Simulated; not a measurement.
# Elastic constants of ZrRu (Pm-3m), step by step

```
CELL_PARAMETERS angstrom
3.20872 0.00000 0.00000
0.00000 3.20872 0.00000
0.00000 0.00000 3.20872
ATOMIC_POSITIONS crystal
Zr 0.50000 0.50000 0.50000
Ru 0.00000 0.00000 0.00000
```

Level of theory, where no other is named: LDA, all-electron LAPW, scalar-relativistic. k mesh 14×14×14, strains of ±0.005, Fermi-Dirac smearing of 0.100 eV, basis error target 1 meV/atom. The cell was relaxed by PAW under this functional, which moved its volume by -4 % from the database entry's.

The cell is cubic and carries a residual pressure of 0.01 GPa at this level. Each strain component that symmetry leaves independent is applied at ±0.005 and ±0.01, the ions relax wherever a strain frees them, and the stress (tension positive, GPa) is read. Shears are engineering strains, γ = 2ε.

```tsv
strain	size	σxx	σyy	σzz	σyz	σxz	σxy
xx	-0.01	-3.8044	-1.3543	-1.3543	0.0000	0.0000	0.0000
xx	-0.005	-1.8794	-0.6757	-0.6757	0.0000	0.0000	0.0000
xx	+0.005	1.7924	0.6343	0.6343	0.0000	0.0000	0.0000
xx	+0.01	3.5366	1.2691	1.2691	0.0000	0.0000	0.0000
yz	-0.01	-0.0320	-0.0269	-0.0269	-0.6769	0.0000	0.0000
yz	-0.005	-0.0181	-0.0168	-0.0168	-0.3382	0.0000	0.0000
yz	+0.005	-0.0181	-0.0168	-0.0168	0.3382	0.0000	0.0000
yz	+0.01	-0.0320	-0.0269	-0.0269	0.6769	0.0000	0.0000
```

The slope is [8(σ(+δ) − σ(−δ)) − (σ(+2δ) − σ(−2δ))]/(12δ), and the program imposes the crystal's symmetry on the matrix.

(1) What are the independent elastic constants?

(2) Do they meet the Born conditions?

(3) What moduli does a random aggregate of grains have?

(4) With the density of 9.665 g/cm³, how fast does sound travel, and what Debye temperature follows?

(5) How far do the constants move if PAW replaces LAPW in the same cell?

(6) How do the constants change if the ions are clamped to the homogeneous strain?

(7) What happens at 2 GPa (cell relaxed there)?

Answers

(1) C11 = 367.2, C12 = 130.9, C44 = 67.6 GPa.

(2) C11 − C12 = 236.3, C11 + 2C12 = 629.1 and C44 = 67.6 GPa must all be positive, so the crystal is elastically stable; that says nothing yet of its phonons.

(3) B = (C11 + 2C12)/3 = 209.7 GPa. G_V = (C11 − C12 + 3C44)/5 = 87.8 and G_R = 5(C11 − C12)C44/(4C44 + 3(C11 − C12)) = 81.6, so G_H = 84.7 GPa. Then E = 9BG/(3B + G) = 224.0 GPa, ν = (3B − 2G)/(6B + 2G) = 0.322 and B/G = 2.48, on the ductile side of Pugh's 1.75 (a rule of thumb).

(4) 

```
direction  slow (m/s)  middle (m/s)  fast (m/s)
    [100]        2645          2645        6164
    [110]        2645          3496        5724
    [111]        3237          3237        5570
```

The mean of v⁻³ over directions and branches gives v_m = 3295 m/s and θ_D = (ħ/k_B) v_m (6π²n)^(1/3) = 385 K, n being atoms per volume. Young's modulus spans 183 to 298 GPa over directions, and the universal anisotropy index is 0.38.

(5) 

```
constant  LAPW (GPa)  PAW (GPa)  difference
     C11       367.2      366.8        -0.4
     C12       130.9      130.8        -0.1
     C44        67.6       67.4        -0.2
```

(6) None moves by more than 0.3 GPa: by symmetry a homogeneous strain puts no force on these sites.

(7) The volume falls to 0.9905 of its value, and C11 = 378.2, C12 = 138.0, C44 = 70.2 GPa (slopes of the stress), in this structure whether or not another phase takes over.

Keep in mind: responses of metals move with mesh and smearing; the softest shear constant rests on one k mesh, and a soft shear can herald a distortion on cooling; the frozen-core PAW files of the compared runs were fitted under PBE, their cores solved anew for this functional.

Run times: 4 timed runs behind this (LDA elastic-constant; inputs of 2 atoms) took 77 s to 15 min of wall time each, on one thread of Arm Neoverse V2. Launch command: `dft run input.yaml --threads 1 --pin off --max-ram 2560MiB --backend cpu --events-out ev --progress --plain --runs-dir out`. The hosts were shared, and the program was a development build.
